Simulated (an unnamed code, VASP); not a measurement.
# Cross-check of Si54HC54 (start site: H_i (antibonding, by C)) between VASP and the unnamed code, part 2 of 2

One calculation is typed for both programs; each brings its own data sets. How far apart do they land? Of the first pair: The structure shown is the start of the unnamed-code relaxation below; VASP solves that cell, so the two are compared at the walk's first step.

VASP 6.6.1 and the unnamed code.

So far. Step 3 (VASP: single point, r2SCAN, start cell, pair 1): The run ends at a pressure of 0.65 GPa, with forces up to 4.4 eV/Å.

**4. Differences**

Known differences besides the potentials themselves: VASP starts from the moments at which the unnamed code ended; VASP keeps PBE cores, the unnamed code makes them for the functional; fixed occupations in the unnamed code, narrow Gaussian smearing in VASP; the cutoff is 500 eV in the unnamed code and 580 eV in VASP (PREC = Accurate, projectors in real space). Total energies have different zeros and are not compared.

Forces on 8 of the 109 atoms, those with the largest forces and the largest differences (eV/Å; atoms numbered as in POSCAR):

| atom | unnamed code x, y, z | VASP x, y, z |
| --- | --- | --- |
| Si20 | -0.295, -1.903, 1.564 | -0.292, -1.895, 1.554 |
| Si27 | 2.244, -1.151, 3.141 | 2.235, -1.145, 3.128 |
| Si29 | -0.232, -2.537, -2.272 | -0.235, -2.532, -2.261 |
| Si37 | -0.863, 0.297, -2.097 | -0.859, 0.298, -2.090 |
| Si47 | 2.193, -1.614, -1.170 | 2.168, -1.595, -1.161 |
| Si53 | 1.907, 3.672, -1.424 | 1.904, 3.660, -1.416 |
| C83 | -2.621, 0.270, 0.316 | -2.561, 0.238, 0.297 |
| H109 | 0.229, -0.259, 0.049 | 0.189, -0.238, 0.062 |

The forces differ by 6.6 meV/Å r.m.s., which is 0.7 % of the r.m.s. force of 0.938 eV/Å (both taken over all components). At the cell compared the moments add up to 1.14 μB in the unnamed code and 0.26 μB in VASP, so unlike magnetic states are compared.

**5. The unnamed code: relaxation, r2SCAN**

This run makes the geometry at which the two programs are then compared.

The structure compared here is the end of the unnamed-code relaxation.

This is the run of step 2 again, met here at its other cell.

**6. VASP: single point, r2SCAN, relaxed atoms in a fixed cell, pair 2**

The same cell, functional and mesh now go to VASP, with its own data sets.

The input, INCAR:

```
SYSTEM = Si54HC54
PREC = Accurate
ENCUT = 580
EDIFF = 1E-06
NELM = 200
ISMEAR = 0
SIGMA = 0.01
LREAL = Auto
ALGO = Normal
METAGGA = R2SCAN
LASPH = .TRUE.
NBANDS = 296
ISPIN = 2
MAGMOM = 0 0 0.01 0 0 0 0 0 0 0 0 0 0 0 0 0 0 0 0 0 0 0 0 0 0 0 0.01 0 0.01 0 0 0 0 0 0 0 0 0 0 0 0 0 0 0 0 0 0 0 0 0 0.01 0 0.01 0 -0 -0 0.01 0 0.01 0 0 0 0 -0 -0 0 0.01 0 -0 0 0 -0 0.01 0 -0 0 0 -0 -0 -0 0 0 0 0 0 0 0 -0 -0 0 0 0 0 -0 -0 0 0.01 0 -0 0 0 -0 -0 -0 0.01 0 0.01 0 0
LORBIT = 11
LWAVE = .FALSE.
LCHARG = .FALSE.
ISIF = 2
ISYM = 0
NUPDOWN = 1
GGA_COMPAT = .FALSE.
LMIXTAU = .TRUE.
NCORE = 2
```

The input, POSCAR:

```
Si54HC54
1.0
    9.2359949294     -0.0000000004      0.0000000000
   -4.6179974600      7.9986062407      0.0000000000
    0.0000000000      0.0000000000     15.1078644000
Si C H
54 54 1
Direct
    0.1119511129      0.2202585093      0.8328972620
    0.2201272081      0.1107459871      0.3313302143
    0.2222462446      0.1093565022      0.6673820443
[... 1 atom line left out ...]
    0.9984429144      0.0011543737      0.4989577992
[... 2 atom lines left out ...]
    0.2199979865      0.4456507974      0.3319294356
    0.2213778964      0.4428769322      0.6665869329
[... 1 atom line left out ...]
    0.9974676990      0.3332053287      0.4995051702
[... 3 atom lines left out ...]
    0.2226415862      0.7767363823      0.6663802541
[... 1 atom line left out ...]
    0.0003069512      0.6676160353      0.4994103656
[... 1 atom line left out ...]
    0.4446806860      0.2200302060      0.8338517613
[... 1 atom line left out ...]
    0.5558036599      0.1096587565      0.6669027436
[... 1 atom line left out ...]
    0.3316850444      0.9988601883      0.4993811101
[... 1 atom line left out ...]
    0.4455287524      0.5536727386      0.8332581834
    0.5540389324      0.4460231853      0.3319197349
    0.5591553336      0.4408109299      0.6738818243
[... 1 atom line left out ...]
    0.3191187086      0.3231049970      0.4953921496
[... 2 atom lines left out ...]
    0.5542934380      0.7798398389      0.3319607570
    0.5565773839      0.7780745918      0.6665640225
[... 1 atom line left out ...]
    0.3326622288      0.6668609150      0.4988465860
[... 5 atom lines left out ...]
    0.6662176583      0.0018040325      0.4995075738
[... 1 atom line left out ...]
    0.7791371158      0.5544795341      0.8338856352
[... 1 atom line left out ...]
    0.8896840336      0.4435712780      0.6669129780
[... 1 atom line left out ...]
    0.6661552915      0.3326369768      0.4992102053
[... 2 atom lines left out ...]
    0.8890815538      0.7797361448      0.3313914716
    0.8902377163      0.7773664888      0.6673732194
[... 1 atom line left out ...]
    0.6761052266      0.6798506986      0.4957333448
[... 3 atom lines left out ...]
    0.1114391750      0.2207011777      0.7078552235
[... 1 atom line left out ...]
    0.2203882076      0.1086826920      0.5419156936
[... 3 atom lines left out ...]
    0.1121133489      0.5545110425      0.7080072324
[... 1 atom line left out ...]
    0.2210002622      0.4433958998      0.5409707029
[... 5 atom lines left out ...]
    0.2220212374      0.7769805658      0.5412189918
[... 3 atom lines left out ...]
    0.4441570518      0.2189068321      0.7089580271
[... 1 atom line left out ...]
    0.5538274544      0.1127041463      0.5415864061
[... 2 atom lines left out ...]
    0.3308653534      0.3337559538      0.3727498850
    0.4456799224      0.5536753528      0.7077430140
[... 1 atom line left out ...]
    0.5529930523      0.4476689244      0.5428984178
[... 2 atom lines left out ...]
    0.3320184453      0.6679472378      0.3739424720
    0.4450378372      0.8874464819      0.7080081649
[... 1 atom line left out ...]
    0.5559221585      0.7783131027      0.5410180375
[... 8 atom lines left out ...]
    0.6640895569      0.3356963034      0.3750168894
    0.7808690364      0.5555488565      0.7090311498
[... 1 atom line left out ...]
    0.8860431691      0.4451470161      0.5416021291
[... 2 atom lines left out ...]
    0.6663127694      0.6691942785      0.3728871656
    0.7786313086      0.8878968796      0.7078549259
[... 1 atom line left out ...]
    0.8909752394      0.7793624878      0.5419598583
[... 1 atom line left out ...]
    0.4839808996      0.5101399440      0.5646469013
```

The input, KPOINTS:

```
Points of the shifted mesh
1
Reciprocal
 0.2500000000  0.2500000000  0.2500000000 1
```

The projector-augmented-wave data sets are Si, C and H (PBE family, release 64).

The run is started by

```sh
$ mpirun -np 8 vasp_std
```

Numbers of over 12 decimals in the logs are rounded to 6 here.

Log:

```text
[banner, memory and clock lines left out]
running    8 mpi-ranks, on    1 nodes
[...]
[... a notice as in an earlier step ...]

 LDA part: xc-table for (None), standard interpolation
 POSCAR, INCAR and KPOINTS ok, starting setup
[...]
entering main loop
       N       E                     dE             d eps       ncg     rms          rms(c)
DAV:   1     0.121857914921E+04    0.12186E+04   -0.21775E+05  1184   0.149E+03
DAV:   2    -0.104483818479E+04   -0.22634E+04   -0.21376E+04  1448   0.256E+02
DAV:   3    -0.120497472250E+04   -0.16014E+03   -0.15849E+03  1464   0.630E+01
DAV:   4    -0.120852956814E+04   -0.35548E+01   -0.35388E+01  1448   0.102E+01
[...]
DAV:  23    -0.104797401121E+04   -0.37047E-04   -0.10744E-05  1336   0.695E-03    0.812E-03
DAV:  24    -0.104797401593E+04   -0.47259E-05   -0.70337E-06  1272   0.580E-03    0.343E-03
DAV:  25    -0.104797401673E+04   -0.79535E-06   -0.10321E-06   688   0.222E-03
   1 F= -.10479740E+04 E0= -.10479740E+04  d E =-.799573E-15  mag=     1.0000
```

OUTCAR, selected parts (step 6):

```text
  energy  without entropy=    -1047.9740167300  energy(sigma->0) =    -1047.97401673

 magnetization (x)
# of ion       s       p       d       tot
------------------------------------------
    1        0.000   0.002   0.000   0.002
    2        0.001   0.001   0.000   0.002
    3        0.001   0.007   0.000   0.008
    4        0.000   0.002   0.000   0.003
    5        0.000   0.003   0.000   0.004
    6        0.000   0.001   0.000   0.001
[...]
107        0.005   0.000   0.000   0.005
  108        0.002   0.000   0.000   0.002
  109        0.000   0.001   0.000   0.001
--------------------------------------------------
tot          0.089   0.130   0.000   0.220
```

The run ends at a pressure of -0.14 GPa, with forces up to 0.076 eV/Å.

**7. Differences**

The two programs side by side:

| quantity | unnamed code | VASP | difference |
| --- | --- | --- | --- |
| total moment, fixed by the input (μB) | 1.00 | 1.00 | 0.00 |

The largest component of a force difference here is 66 meV/Å.

**8. Summary of results**

| Item | Value |
| --- | --- |
| r.m.s. force difference (single point, r2SCAN, start cell, pair 1) | 0.71 % of the r.m.s. force |
| difference in total moment, fixed by the input (single point, r2SCAN, relaxed atoms in a fixed cell, pair 2) | 0 μB |

The r.m.s. force difference is 0.71 % of the r.m.s. force (single point, r2SCAN, start cell, pair 1), within the 3 % picked in this series as the mark of a large difference. The single point, r2SCAN, start cell, pair 1 pair compares unlike magnetic states, so its differences don't measure the programs. The single point, r2SCAN, relaxed atoms in a fixed cell, pair 2 pair compares unlike magnetic states, so its differences don't measure the programs. How closely two codes agree says nothing of how well the functional describes the real material.

[Lines on the potential files, build, host, timing and source positions are cut from VASP's logs without a mark.]

[Logs are printed without paths, hosts, clocks, repeated set-up lines and the standing remarks that a program may print on its own settings, such as how far it seeks lower states.]

[Hosts, paths, dates, database ids (printed as entryN), source tags and the programs' standing remarks are cut or masked in the printed files.]

[VASP runs that did not converge can be left out without a line of their own.]
